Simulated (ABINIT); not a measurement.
Here is an ABINIT 10.8.3 (patched build) calculation.

Contents of run.abi:

```
# Pseudopotentials
pp_dirpath "./"
pseudos "B.GGA_PBE-JTH.xml, N.GGA_PBE-JTH.xml"

# Structure
acell 3*1.0 Angstrom
rprim
    -0.1667773300     1.8245355300     2.1783345400
     1.7458935900     0.1381990300     1.8733581800
     1.7792443000     1.5529098800     0.1048483200
ntypat 2
znucl 5 7
natom 2
typat 1 2
xred
     0.0043507200     0.9968376600     0.9967101800
     0.7456492800     0.7531623400     0.7532898200
chkprim 0
chksymtnons 0
tolsym 1.0e-6

# Plane-wave basis
ecut 26.0
pawecutdg 48.0
pawxcdev 0
pawovlp 30

# k points
kptopt 1
ngkpt 11 14 14
nshiftk 1
shiftk 0.0 0.0 0.0

# Exchange and correlation
ixc 11

# Bands and occupations
nband 8
occopt 3
tsmear 0.05 eV

# SCF cycle
nstep 100
tolvrs 1.0e-9

# Output
iomode 3
prtwf 0
prtden 0
prteig 0
prtebands 0
enunit 2
```

Potentials or basis: JTH PAW PBE v2.0.

Run with:

```sh
$ abinit run.abi > log 2>&1
```

Task: Estimate the largest force.

Result: 1.494 eV/Å.

Task: Predict the band gap on the k mesh.

Result: 1.24 eV, indirect (least direct gap 2.16 eV).

Task: Estimate the pressure.

Result: 29.3 GPa.

Stress tensor (GPa, compression positive):
```
  18.25   32.55   35.15
  32.55   81.29 -104.13
  35.15 -104.13  -11.54
```

Caveat: the pressure on the cell as given is tens of GPa; an odd mesh through Γ misses points on the zone boundary, where band edges often lie; forces of over 1 eV/Å show positions far from the minimum, so gaps and moduli don't describe the material at rest; the atomic spheres overlap. PBE gaps usually lie below the measured ones, often by a third to a half.

Cost: the PBE single point behind this (2 atoms in its input) needed 2.2 min of wall time on one thread of Arm Neoverse V1. The host was shared with other jobs, which can slow a run.
